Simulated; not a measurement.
A surface is cut from this relaxed crystal of WN$_{2}$:

```xyz
3
Lattice="1.5089 0.8712 5.7177 -1.5089 0.8712 5.7177 0.0000 -1.7423 5.7177" Properties=species:S:1:pos:R:3 pbc="T T T"
W     0.0000    0.0000    0.0000
N     0.0000    0.0000    4.6780
N     0.0000    0.0000   12.4752
```

Miller indices refer to the conventional cell of R-3m (No. 166), a = 3.018 Å, b = 3.018 Å, c = 17.153 Å, α = 90.00°, β = 90.00°, γ = 120.00°. The bulk's gap is 0.27 eV.

The (101) slab of 15 planes, 12.2 Å thick with 15 Å of vacuum as cut; outer planes N (top) and W (bottom).

Method: DFT PBE, scalar-relativistic, plane waves, PAW. Plane waves to 420 eV, a k mesh through Γ of 12×6×1 on the computed 15-atom cell and Gaussian smearing (0.05 eV); no spin polarisation. A dipole correction removes the field between periodic images along c.

Results for the unrelaxed slab:

For the unrelaxed slab, the surface energy (mean of both faces) is 4.14 J/m², the gap of the slab on the mesh is none (metal or semimetal) and the work function is 7.99 eV (top), 4.34 eV (bottom). The bulk valence band top under the vacuum level is 8.19 eV (top), 4.53 eV (bottom), the bulk conduction band bottom under the vacuum level is 7.91 eV (top), 4.26 eV (bottom) and the dipole of the slab along +c, per cell is -0.35 e·Å.

Slabs this thin can still miss converged surface energies by a few hundredths of a J/m² and work functions by about a tenth of an eV.

Spin-orbit coupling is left out, which matters for the bands of heavy elements. Gaps are read on the k points sampled, so a band crossing between them can be missed.

γ = (E_slab − N·E_bulk)/2A = 9.029 eV / (2 × 17.45 Å²) = 258.6 meV/Å² = 4.14 J/m², with N = 15 atoms. The cut crosses 3 bonds a cell (neighbours within 10 % of the shortest distances), so each costs 3.01 eV on this count. The faces differ by 3.65 eV because the slab carries a dipole: a dipole layer of p per area A shifts the vacuum level by e·p/(ε0·A) = 180.95 V·Å × 0.3525 e·Å / 17.45 Å² = 3.66 eV.

The high surface energy fits a cut through strong, polar-covalent W–N bonds. The crystal consists of N–W–N sheets separated by wide gaps, so (101) exposes sheet edges, and a basal cut between the sheets would probably cost far less. The energy per cut bond is not a W–N bond energy, since it also contains the electronic rearrangement at both faces.

The two work functions, 7.99 eV and 4.34 eV, reflect the unlike terminations. Electronegative N outermost on one side and electropositive W on the other leave a net dipole pointing towards the W face, which raises the barrier to electron escape at the N face. The bulk band edges shift with it, so neither set is an intrinsic band alignment of WN$_{2}$.

The missing slab gap, against 0.27 eV in the bulk, suggests states from broken bonds at the edges, possibly filled or emptied by charge transfer between the faces. It is no evidence that the bulk is metallic. The averaged surface energy cannot show which termination is costlier.

Wall times, where recorded: PBE single point (2 runs, 3 to 15 atoms), 6 to 46 s each; PBE cell relaxation (3 atoms), 48 s. They ran on 4 threads of Arm Neoverse V1. Launch command: `dft run input.yaml --threads 4 --pin off --max-ram 10240MiB --backend cpu --events-out ev --progress --plain --runs-dir out`. Each time covers all that its run computed. The hosts were shared, so the times are rough. The program was a development build.
